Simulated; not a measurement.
The system is NiPt.

```
CELL_PARAMETERS angstrom
2.70994 0.00000 0.00000
0.00000 2.70994 0.00000
0.00000 0.00000 3.57832
ATOMIC_POSITIONS crystal
Pt 0.00000 0.00000 0.00000
Ni 0.50000 0.50000 0.50000
```

The cell comes from a database or a generator and needn't be the stable form of this composition.

| Item | Value |
| --- | --- |
| Program | unnamed code |
| Task | relaxation of cell and atoms |
| Functional | PBE |
| Potentials or basis | all-electron LAPW, scalar-relativistic |
| Basis error allowed | 0.001 eV/atom |
| k mesh | 7 × 7 × 6 |
| Occupations | fermi-dirac, width 0.05 eV |
| Spin | collinear spin, ferromagnetic start |
| Starting moments | [0.0, 1.0] μB |

At the start: volume 13.14 Å³/atom.

Task: Where does the relaxation end?

Result: Over 6 steps the energy falls by 5.8 meV/atom and the volume is 13.41 Å³/atom (+2.1 %); space group P4/mmm (No. 123, to 0.05 Å); moment 1.02 μB per cell.

The path:
```
step  energy change (eV)  largest force (eV/Å)  volume (Å³)
   1              0.0000                0.0000        26.28
   2             -0.0103                0.0000        26.93
   3             -0.0114                0.0000        26.85
   4             -0.0116                0.0000        26.82
   5             -0.0116                0.0000        26.82
   6             -0.0116                0.0000        26.82
```

Final structure:
```cif
data_structure
_symmetry_space_group_name_H-M 'P 1'
_symmetry_Int_Tables_number 1
_cell_length_a 2.7054
_cell_length_b 2.7054
_cell_length_c 3.6647
_cell_angle_alpha 90.000
_cell_angle_beta 90.000
_cell_angle_gamma 90.000
_cell_volume 26.82
loop_
_atom_site_label
_atom_site_type_symbol
_atom_site_fract_x
_atom_site_fract_y
_atom_site_fract_z
_atom_site_occupancy
Pt1 Pt 0.00000 0.00000 0.00000 1
Ni1 Ni 0.50000 0.50000 0.50000 1
```

Caveat: the k mesh is thin for a metal, which can move the energy by tens of meV per atom.

Timing: the PBE cell relaxation behind this (2 atoms in its input) took 78 s (wall time) on 2 threads of Arm Neoverse V2, with a peak memory of 0.53 GiB. Command: `dft run input.yaml --threads 2 --pin off --max-ram 6144MiB --backend cpu --events-out ev --progress --plain --runs-dir out`. The host was shared, so the time is rough. The program was a development build.
